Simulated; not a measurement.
# K2SnBr6, one structure, two calculations

Cell: a Materials Project structure (computed, not necessarily an observed phase), atoms as given.

Space group P4/mnc (No. 128); a = 7.3512, c = 11.1065 Å.

```
site  Wyckoff  site symmetry       x       y       z
   K       4d           2.22  0.0000  0.5000  0.7500
  Sn       2a          4/m..  0.0000  0.0000  0.0000
 Br7       4e            4..  0.0000  0.0000  0.2378
Br11       8h            m..  0.1925  0.7002  0.0000
```

One atom of each set is listed.

First run. All values are calculated (DFT, PBE, plane waves and PAW, scalar-relativistic, 420 eV cutoff, Γ-centred 4×4×3 k-points, Fermi–Dirac smearing 0.02 eV), not measured.

```tsv
site	V_zz (10²¹ V/m²)	η
K	1.02	0.44
Sn	1.84	0.00
Br7	34.0	0.00
Br11	37.4	0.09
```

Second run. The same atoms and settings, except that the functional is r2SCAN and the cutoff is 500 eV.

(1) What does the second run give?

Results:

(1) 

```json
{"site": "K", "V_zz": "1.09", "η": "0.42", "change of V_zz": "+0.07"}
{"site": "Sn", "V_zz": "1.90", "η": "0.00", "change of V_zz": "+0.06"}
{"site": "Br7", "V_zz": "33.5", "η": "0.00", "change of V_zz": "-0.52"}
{"site": "Br11", "V_zz": "37.1", "η": "0.10", "change of V_zz": "-0.38"}
```

The largest change of V_zz is on Br7, from 34.0 to 33.5. In per cent, |V_zz| changes by +7 on K, +3 on Sn, -2 to -1 on Br (all sites that start above 0.5). Isomer shifts (Sn against SnO₂, from the density at the nucleus and a line fitted to measured compounds for each functional; the lines scatter by about 0.1 mm/s, so smaller changes between functionals mean little): Sn 1.02 → 1.02 mm/s.

Without spin–orbit coupling (the program notes it for Sn) the gradients can shift by some per cent, and by up to a factor of two, as the program warns.
For the second run: With these PAW files V_zz is typically within 2 to 3 % of all-electron values, but misses above 10 % occur on Sn.

Time and hardware: of two timed runs behind this (inputs of 18 atoms), the shorter needed 59 s of wall time and the longer 87 s, on one thread of Intel Xeon Platinum 8488C (Sapphire Rapids). Launch command: `dft run input.yaml --threads 1 --pin off --max-ram 2560MiB --backend cpu --events-out ev --progress --plain --runs-dir out`. The hosts were shared with other jobs. The program was a development build.
